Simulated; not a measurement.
## NiCl2: do energies and stresses tell the same story?

Level of theory: DFT PBE+D3(BJ), scalar-relativistic, plane waves, PAW.

Plane waves to 420 eV, a k mesh through Γ of 9×9×9 on the computed 3-atom cell and Gaussian smearing (0.02 eV); collinear spin from starting moments 1.62 0.23 0.23 μB.

Relaxed cell: R-3m, a = 3.453 Å, b = 3.453 Å, c = 17.185 Å, α = 90.00°, β = 90.00°, γ = 120.00°, 3 atoms in the primitive cell. Whether it is the stable form of this composition wasn't checked.

Energies at zero smearing and pressures from the stress tensor, at volumes with shape and atoms relaxed:
| V (Å³/atom) | E − E(first) (meV/atom) | P (GPa) |
| --- | --- | --- |
| 17.353 | 0.00 | 5.21 |
| 17.945 | -15.60 | 3.32 |
| 18.536 | -25.06 | 1.87 |
| 19.128 | -29.82 | 0.78 |
| 19.720 | -31.14 | 0.00 |
| 20.311 | -30.03 | -0.56 |
| 20.903 | -27.38 | -0.86 |
| 21.692 | -22.53 | -1.06 |

Task: Check P = −dE/dV between neighbouring volumes, and get the bulk modulus from the pressures alone.

Result: With 1 eV/Å³ = 160.2 GPa:
```
middle V (Å³/atom)  −ΔE/ΔV (GPa) mean P (GPa)
            17.649         4.226         4.266
            18.241         2.561         2.597
            18.832         1.291         1.327
            19.424         0.356         0.390
            20.015        -0.301        -0.280
            20.607        -0.717        -0.711
            21.297        -0.987        -0.961
```

The two differ by 0.04 GPa at most. The mean of two end pressures misses the average over a step by about ΔV² P″/12, up to 0.04 GPa here; with that taken off 0.01 GPa remains. Around V = 19.720 Å³/atom, the two neighbours give B = −V ΔP/ΔV = 19.720 × 1.34 / 1.183 = 22.3 GPa, against B0 = 21.3 GPa from the Birch–Murnaghan fit of the energies, which describes these points poorly (B0' = 11.5).

The cell holds one magnetic atom, so it can only be ferromagnetic; an antiferromagnetic order may lie lower.

Only this magnetic start was tried.

Cost: 9 runs of about 11 core-minutes in all, on Arm Neoverse V1 (shared hosts).